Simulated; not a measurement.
Sn:

```xyz
2
Lattice="0.0000 3.2333 3.2333 3.2333 0.0000 3.2333 3.2333 3.2333 0.0000" Properties=species:S:1:pos:R:3 pbc="T T T"
Sn    4.8500    4.8500    4.8500
Sn    3.2333    3.2333    3.2333
```

This isn't the form of Sn at room conditions, which is tetragonal (white tin).

Base run:

- Program: an electronic-structure code
- Functional: PBEsol
- Potentials or basis: all-electron LAPW, scalar-relativistic
- Cutoff: 257 eV (chosen from the basis error)
- Basis error allowed: 0.001 eV/atom
- k mesh: 7 × 7 × 7
- Occupations: fermi-dirac, width 0.05 eV
- Spin: no spin polarisation

Its results: pressure 1.5 GPa.

Task: After a change of settings the same cell gave: pressure 2.2 GPa. Which change was it?
A. functional from PBEsol to PBE
B. functional from PBEsol to LDA
C. functional from PBEsol to r2SCAN

Result: C.

Timing: 4 timed runs behind this (inputs of 2 atoms) needed 10 to 12 s of wall time each, on one thread of AMD EPYC 7R43 (Zen 3). The hosts were shared, and the program was a development build.
